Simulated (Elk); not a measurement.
Core levels of TiPt3

```
Ti Pt
1.0
     3.92453    0.00000    0.00000
     0.00000    3.92453    0.00000
     0.00000    0.00000    3.92453
Ti Pt
1 3
Direct
  0.00000 0.00000 0.00000
  0.50000 0.50000 0.00000
  0.50000 0.00000 0.50000
  0.00000 0.50000 0.50000
```

Atom numbers follow the list: Ti1, Pt2, Pt3, Pt4.

Structure from Materials Project entry mp-12107 (possibly hypothetical), not relaxed further.

Method: DFT, PBE, all-electron APW+lo, Dirac cores, scalar-relativistic bands in Elk 11.2.3 with local patches.

The runs use a Γ-centred 9×9×9 k mesh, Fermi–Dirac smearing of 0.0816 eV, R·Kmax = 8 on the mean sphere radius, lmax = 10, no spin polarisation; no run of a second program bears this one out, and levels, gaps and moments can depend on Elk's basis and start.

Levels are Kohn–Sham eigenvalues in eV below the Fermi level. Cores are solved by the Dirac equation on point nuclei, without Breit or QED terms; the bands are scalar-relativistic. These are initial-state values: measured binding energies are usually larger (except deep s levels of the heaviest atoms), while splittings and shifts carry over better.

Ti1 (sphere radius 2.07 bohr, 19.57 e inside): 1s 4863.7, 2s 532.74, 2p1/2 443.89, 2p3/2 438.12
Pt2 (sphere radius 2.41 bohr, 76.24 e inside): 1s 78313.5, 2s 13745.2, 2p1/2 13171.9, 2p3/2 11442.6, 3s 3226.7, 3p1/2 2969.9, 3p3/2 2589.7, 3d3/2 2162.9, 3d5/2 2081.0, 4s 691.52, 4p1/2 582.59, 4p3/2 492.05, 4d3/2 313.89, 4d5/2 297.05, 5s 99.00

Q: What are the spin–orbit splittings of the core shells of Ti1?

A: 2p 5.8 eV.

Cost: the Elk run behind this (4 atoms in its input) needed 5.7 min (wall time) on one thread of Arm Neoverse N1. Command: `OMP_NUM_THREADS=1 elk`. The host was shared with other jobs.
